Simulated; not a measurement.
Calculated with an electronic-structure code: Nb5Te4, single run

Launch command:

```bash
dft run input.yaml --threads 1 --pin off --max-ram 2560MiB --backend cpu --events-out ev --progress --plain --runs-dir out
```

input.yaml:

```yaml
crystal:
  lattice:
    - [-5.07413875, 5.07413875, 1.84466344]
    - [5.07413875, -5.07413875, 1.84466344]
    - [5.07413875, 5.07413875, -1.84466344]
  atoms:
    - { symbol: Nb, position: [0.0, 0.0, 0.0] }
    - { symbol: Nb, position: [0.38, 0.31, 0.69] }
    - { symbol: Nb, position: [0.31, 0.62, 0.93] }
    - { symbol: Nb, position: [0.62, 0.69, 0.31] }
    - { symbol: Nb, position: [0.69, 0.38, 0.07] }
    - { symbol: Te, position: [0.28, 0.06, 0.34] }
    - { symbol: Te, position: [0.06, 0.72, 0.78] }
    - { symbol: Te, position: [0.72, 0.94, 0.66] }
    - { symbol: Te, position: [0.94, 0.28, 0.22] }
  symmetry: { tolerance: 0.0003 }
kpoints:
  mp_grid: { grid: [5, 5, 5], shift: [0, 0, 0] }
magnetization:
  spin_polarized: false
scf:
  occupations: { method: gaussian, width: 0.2888 }
  eigensolver: { kind: davidson }
hamiltonian:
  pseudopotentials: { kind: paw }
  xc: r2scan
basis:
  ecutwfc: 500
output:
  forces: true
  stress: true
  eigenvalues: true
```

Origin of the cell: a database entry, scaled a little.

Output (shortened):

```
basis.fft_grid_basis auto: the FFT boxes are laid along the combinations [[1, 1, 0], [0, 1, 0], [0, 0, 1]] of the cell's own vectors, 3.689, 7.409 and 7.409 Å long. The dense box has 27×60×60 points. […]
Pseudopotentials: kind: paw
Pseudopotential: Nb, paw, valence charge 13, recommended cutoff 500 eV (meta_gga), Nb.paw
Pseudopotential: Te, paw, valence charge 16, recommended cutoff 500 eV (meta_gga), Te.paw
Functional definition: r2SCAN
  exchange = r2scan_x(k0 = k0, k1 = k1, a1 = a1)
  correlation = r2scan_c
Crystal: 9 atoms, lattice volume = 189.977 Å³
Basis set: ecut = 500 eV, 4863 PW (Γ), FFT grids on a1+a2, a2, a3, exchange–correlation on 108×240×240 points (64 copies of the dense FFT grid, shifted against one another)
Bands: 78, of which v1, the nominal top of the filled ones, is band 65 counted from 1 (64 counted from 0)
Symmetry: 8 space group operations
[… 8 lines left out …]
Initial density: superposition of atomic densities (neutral atoms: chi_scale 0, normalization atom), corrected by the library's trained network
Functional: x = r2scan, c = r2scan; τ floored in thin density (d = 2e-4 eV/Å³)
SCF iter   1: F=—  HF=-50801.168884 eV  Δρ=7.33e-3  dr2=7.10e-2  dr2_τ=7.83e-2
SCF iter   2: F=—  HF=-50801.244712 eV  Δρ=2.71e-3  dr2=1.56e-2  dr2_τ=4.94e-3
SCF iter   3: F=—  HF=-50801.243188 eV  Δρ=6.39e-4  dr2=9.83e-4  dr2_τ=1.26e-4
SCF iter   4: F=—  HF=-50801.243603 eV  Δρ=2.92e-4  dr2=3.54e-4  dr2_τ=4.72e-5
SCF iter   5: F=—  HF=-50801.243581 eV  Δρ=5.27e-5  dr2=4.27e-6  dr2_τ=5.02e-7
SCF iter   6: F=—  HF=-50801.243587 eV  Δρ=2.78e-5  dr2=2.32e-6  dr2_τ=2.80e-7
SCF iter   7: F=—  HF=-50801.243587 eV  Δρ=8.79e-6  dr2=1.59e-7  dr2_τ=1.15e-8
SCF iter   8: F=-50801.243587 eV  HF=-50801.243587 eV  Δρ=2.19e-6  dr2=9.23e-9  dr2_τ=1.23e-9
SCF 1 converged in 8 iterations: F = -50801.243587 eV  dr2 = 9.23e-9
SCF converged after 8 iterations
Free energy (F): -50801.243587 eV
Harris-Foulkes:  -50801.243587 eV  (|F-HF|=8.35e-9)
Internal energy: -50801.043095 eV  (E = F + TS)
E sigma→0 (E₀):  -50801.143341 eV
Entropy (-TS):   -0.200491 eV (-22.277 meV/atom)
Fermi energy:    16.261552 eV
--- Per-component energies (eV) ---
  E_band       = -1252.737200
  E_kinetic    = 2710.033679
  E_local      = -8384.401142  (includes V_loc(G=0)·N_el)
  E_nonlocal   = -637.687505
  E_hartree    = 4356.462455
  E_xc         = -1316.857809
  E_vxc        = -1640.269304  (∫ρ·V_xc dr)
  E_paw        = -34203.071600  (= ΣΔE_a)
  E_vpaw       = -2114.601178  (= ΣTr[D̂ρ^β])
  E_aug_tail   = -0.000128  (compensation charges beyond the density's cutoff)
  E_vtau       = 101.267105  (kinetic-family band-sum trace: ∫τ·v_τ [+ j·A + Jᵃ·Aᵃ] dr)
  E_ewald      = -13325.698312
  E_core_change = 0.177268  (= ΣΔE_core)
  E_smearing   = -0.200491  (= −TS)
  Σ components = -50801.243587   (vs F -50801.243587, Δ=0.00e0)
--- Forces (eV/Å), atoms counted from 1 ---
  atom   1  Nb     0.000000     0.000000    -0.000000
  atom   2  Nb     0.137024    -0.033234    -0.000000
  atom   3  Nb     0.033234     0.137024     0.000000
  atom   4  Nb    -0.137024     0.033234    -0.000000
  atom   5  Nb    -0.033234    -0.137024     0.000000
  atom   6  Te    -0.060676     0.878619     0.000000
  atom   7  Te    -0.878619    -0.060676    -0.000000
  atom   8  Te     0.060676    -0.878619     0.000000
  atom   9  Te     0.878619     0.060676     0.000000
  max |Σ_I F_I| component: 7.63e-17 eV/Å
--- Stress (GPa, compression-positive) ---
        9.031711      -0.000001      -0.000000
        0.000001       9.031711       0.000000
        0.000000       0.000000       6.127527
  P = ⅓ Tr σ = 8.0636 GPa (80.636 kbar)
```

Caveats: no moments, though an odd count or open d shells may carry them; no spin-orbit coupling, though heavy elements are present; the k mesh is coarse if the cell is a metal; wide smearing.

Time: 51 s on 1 thread of AMD EPYC 7R13 Processor (Zen 3), on a shared host, peak memory 1.1 GiB, from the program's own first density.
